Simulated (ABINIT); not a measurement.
**BeSe: single point with PBE**

BeSe:

```xyz
2
Lattice="0.0000 2.5350 2.5350 2.5350 0.0000 2.5350 2.5350 2.5350 0.0000" Properties=species:S:1:pos:R:3 pbc="T T T"
Se    3.8025    3.8025    3.8025
Be    0.0000    0.0000    0.0000
```

* Program: ABINIT 10.8.3 (patched build)
* Task: single point
* Functional: PBE
* Potentials or basis: JTH PAW PBE v2.0
* Cutoff: 435 eV
* k mesh: 7 × 7 × 7
* Occupations: fermi-dirac, width 0.05 eV
* Spin: no spin polarisation
* Fine-grid cutoff: 870.764 eV

The band gap on the k mesh is 2.66 eV, indirect (least direct gap 4.71 eV) and the valence electrons inside the program's atomic spheres are Se 4.14; Be 2.55.

Levels at points of the mesh, in eV from the valence-band top:
```tsv
k point	band 2	band 3	band 4	band 5	band 6	band 7	band 8	band 9
(0.00, 0.00, 0.00)	-14.08	0.00	0.00	0.00	4.71	5.02	5.02	5.02
```

It took 6.2 s on 1 thread of Arm Neoverse V1 (shared host), peak memory 0.08 GiB.

Caveat: an odd mesh through Γ misses points on the zone boundary, where band edges often lie.
